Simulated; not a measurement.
Relaxation of Al$_{8}$As$_{8}$H

The calculation used an electronic-structure code, DFT PBE, scalar-relativistic, plane waves, PAW. Settings: 420 eV cutoff, 3×3×3 k-mesh, Gaussian smearing of 0.01 eV, no spin polarisation.

What was changed: H interstitial, charge -1, atoms relaxed at the host's cell.

In a supercell of 17 atoms the defect feels its periodic images.

Spin polarisation was left out.

Command:

```bash
dft run input.yaml --threads 4 --pin off --max-ram 10240MiB --backend cpu --events-out ev --progress --plain --runs-dir out
```

Input:

```yaml
crystal:
  lattice:
    - [0.0, 0.0, -6.6411715134]
    - [8.0833077205, 0.0, 0.0]
    - [-4.0416538602, -7.0003498325, 0.0]
  atoms:
    - { symbol: Al, position: [0.989438036, 0.8375204627, 0.1624795373] }
    - { symbol: Al, position: [0.989438036, 0.3249590745, 0.1624795373] }
    - { symbol: Al, position: [0.989438036, 0.8375204627, 0.6750409255] }
    - { symbol: Al, position: [0.988637801, 0.3333333333, 0.6666666667] }
    - { symbol: Al, position: [0.4950288781, 0.1657294161, 0.3314588323] }
    - { symbol: Al, position: [0.4832543362, 0.6666666667, 0.3333333333] }
    - { symbol: Al, position: [0.4950288781, 0.1657294161, 0.8342705839] }
    - { symbol: Al, position: [0.4950288781, 0.6685411677, 0.8342705839] }
    - { symbol: As, position: [0.6158426252, 0.8325062761, 0.1674937239] }
    - { symbol: As, position: [0.6158426252, 0.3349874478, 0.1674937239] }
    - { symbol: As, position: [0.6158426252, 0.8325062761, 0.6650125522] }
    - { symbol: As, position: [0.6159713876, 0.3333333333, 0.6666666667] }
    - { symbol: As, position: [0.1206515042, 0.1689803498, 0.3379606996] }
    - { symbol: As, position: [0.1091413446, 0.6666666667, 0.3333333333] }
    - { symbol: As, position: [0.1206515042, 0.1689803498, 0.8310196502] }
    - { symbol: As, position: [0.1206515042, 0.6620393004, 0.8310196502] }
    - { symbol: H, position: [0.9535405718, 0.0, 0.0] }
  host:
    lattice:
      - [4.0416538602, 0.0, 0.0]
      - [-2.0208269301, 3.5001749163, 0.0]
      - [0.0, 0.0, 6.6411715134]
    atoms:
      - { symbol: Al, position: [0.3333333333, 0.6666666667, 0.0006951204] }
      - { symbol: Al, position: [0.6666666667, 0.3333333333, 0.5006951204] }
      - { symbol: As, position: [0.3333333333, 0.6666666667, 0.3753048796] }
      - { symbol: As, position: [0.6666666667, 0.3333333333, 0.8753048796] }
total_charge: -1
basis:
  ecutwfc: 420
  xc_grid: 2
kpoints:
  mp_grid: { grid: [3, 3, 3], shift: [0.0, 0.0, 0.0] }
hamiltonian:
  xc: pbe
scf:
  occupations: { method: gaussian, width: 0.01 }
output:
  forces: true
  stress: false
  eigenvalues: true
  charged_corrections:
    defect_position: [0.82142857, 0.0, 0.0]
    epsilon: [[11.2462, 0.0, 0.0], [0.0, 11.2462, 0.0], [0.0, 0.0, 12.0316]]
relax:
  adjacent_minimum: "off"
  f_tol: 0.025
  max_steps: 45
```

F is the free energy.

Steps:

| step | F − F(1) (eV) | largest force component (eV/Å) |
| --- | --- | --- |
| 1 | 0.0000 | 0.825 |
| 2 | -0.3055 | 0.368 |
| 3 | -0.3958 | 0.123 |
| 4 | -0.4025 | 0.078 |
| 5 | -0.4037 | 0.020 |
| 6 | -0.4037 | 0.020 |

Relaxed structure:

```xyz
17
Lattice="0.0000 0.0000 -6.6412 8.0833 0.0000 0.0000 -4.0417 -7.0003 0.0000" Properties=species:S:1:pos:R:3 pbc="T T T"
Al    6.2293   -1.0704   -6.5592
Al    1.8540   -1.0704   -6.5592
Al    4.0417   -4.8596   -6.5592
Al    0.0000   -4.6669   -6.6776
Al    0.0000   -2.3269   -3.3393
Al    4.0417   -2.3334   -3.1018
Al   -2.0265   -5.8369   -3.3393
Al    2.0265   -5.8369   -3.3393
As    6.0288   -1.1862   -4.0894
As    2.0545   -1.1862   -4.0894
As    4.0417   -4.6280   -4.0894
As    0.0000   -4.6669   -4.1997
As    0.0000   -2.3843   -0.8806
As    4.0417   -2.3334   -0.6297
As   -1.9768   -5.8082   -0.8806
As    1.9768   -5.8082   -0.8806
H     0.0000    0.0000   -5.9582
```

The run converged. Time: 69 s on 4 threads of Intel(R) Xeon(R) Processor @ 2.50GHz (Skylake/Cascade Lake), on a shared host, peak memory 1.1 GiB.